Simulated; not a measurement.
**Two inputs for Na2PH11O8**

Cell: a structure deposited in the COD whose atoms were relaxed with PBE, the cell held.

```cif
data_Na2PH11O8
_symmetry_space_group_name_H-M 'Pmn2_1'
_symmetry_Int_Tables_number 31
_cell_length_a 7.1900
_cell_length_b 6.4470
_cell_length_c 9.2300
_cell_angle_alpha 90.000
_cell_angle_beta 90.000
_cell_angle_gamma 90.000
loop_
_atom_site_label
_atom_site_type_symbol
_atom_site_symmetry_multiplicity
_atom_site_Wyckoff_symbol
_atom_site_fract_x
_atom_site_fract_y
_atom_site_fract_z
Na1 Na 2 a 0.0000 0.4937 0.3508
Na3 Na 2 a 0.0000 0.5392 0.7701
H5 H 4 b 0.3894 0.1792 0.0421
H9 H 4 b 0.2062 0.7826 0.1427
H13 H 4 b 0.2139 0.1501 0.2469
H17 H 4 b 0.2520 0.1307 0.4142
H21 H 4 b 0.1636 0.5505 0.1053
H25 H 2 a 0.0000 0.0990 0.8518
P P 2 a 0.0000 0.1464 0.0020
O29 O 4 b 0.1786 0.0441 0.0641
O33 O 4 b 0.2282 0.6397 0.1767
O37 O 4 b 0.2356 0.2325 0.3356
O41 O 2 a 0.5000 0.2708 0.0388
O43 O 2 a 0.0000 0.3839 0.0137
```

One atom of each set is listed.

Reference run. Level of theory: DFT, PBE, plane waves and PAW, scalar-relativistic, 420 eV cutoff, Γ-centred 3×3×2 k-points, Fermi–Dirac smearing 0.02 eV.

(1) The input is changed as follows: `scf.lower_state_search`: not typed → off; `hamiltonian.xc`: pbe → lda; `scf.convergence.dr2_threshold`: not typed → 0.0001. What happens to V_zz (10²¹ V/m²) and η?

Answers

(1) 

```json
{"site": "Na1", "V_zz reference": "-0.73", "η reference": "0.98", "V_zz changed": "0.68", "η changed": "0.98"}
{"site": "Na3", "V_zz reference": "0.44", "η reference": "0.73", "V_zz changed": "0.40", "η changed": "0.81"}
{"site": "H5", "V_zz reference": "3.19", "η reference": "0.12", "V_zz changed": "3.25", "η changed": "0.11"}
{"site": "H13", "V_zz reference": "3.33", "η reference": "0.12", "V_zz changed": "3.39", "η changed": "0.12"}
{"site": "H21", "V_zz reference": "3.24", "η reference": "0.13", "V_zz changed": "3.30", "η changed": "0.12"}
{"site": "H25", "V_zz reference": "1.60", "η reference": "0.00", "V_zz changed": "1.59", "η changed": "0.01"}
{"site": "P", "V_zz reference": "0.86", "η reference": "0.84", "V_zz changed": "-1.10", "η changed": "0.97"}
{"site": "O29", "V_zz reference": "7.63", "η reference": "0.25", "V_zz changed": "7.29", "η changed": "0.25"}
{"site": "O33", "V_zz reference": "-13.33", "η reference": "0.83", "V_zz changed": "-12.45", "η changed": "0.84"}
{"site": "O37", "V_zz reference": "-13.33", "η reference": "0.82", "V_zz changed": "-12.44", "η changed": "0.84"}
{"site": "O41", "V_zz reference": "-12.62", "η reference": "0.85", "V_zz changed": "-11.74", "η changed": "0.87"}
{"site": "O43", "V_zz reference": "7.95", "η reference": "0.07", "V_zz changed": "7.62", "η changed": "0.07"}
```

The largest change of V_zz along a kept axis is on O37, from -13.33 to -12.44. In per cent, |V_zz| changes by 0 to +2 on H, -7 to -4 on O (all sites that start above 0.5, bar those whose gradient vanishes or changes sign or whose main axis turns by over 40°). On P, Na1 the largest principal value lies along another axis in the second run, so the two V_zz can't be compared directly. The table leaves out 2 of the 14 sites, with |V_zz| up to 3.49; their tensors move by 0.06 at most along any direction. The statements above cover all sites. At these positions, which the reference run relaxed to, the changed run has forces up to 0.5 eV/Å, so its atoms aren't at their own equilibrium. Its pressure is -3 GPa, against 1 GPa in the reference run. New warnings: force scf threshold loose. In the changed run the SCF threshold is loose, so its values aren't converged ones.

On the reference run: The lattice is static: at room temperature water may turn and average the couplings of its hydrogen.

Of two timed runs behind this (inputs of 44 atoms), the shorter needed 50 s of wall time and the longer 3.2 min, on one thread of Intel Xeon Platinum 8488C (Sapphire Rapids). Launch command: `dft run input.yaml --threads 1 --pin off --max-ram 3072MiB --backend cpu --events-out ev --progress --plain --runs-dir out`. The hosts were shared, so the times are rough. The program was a development build.
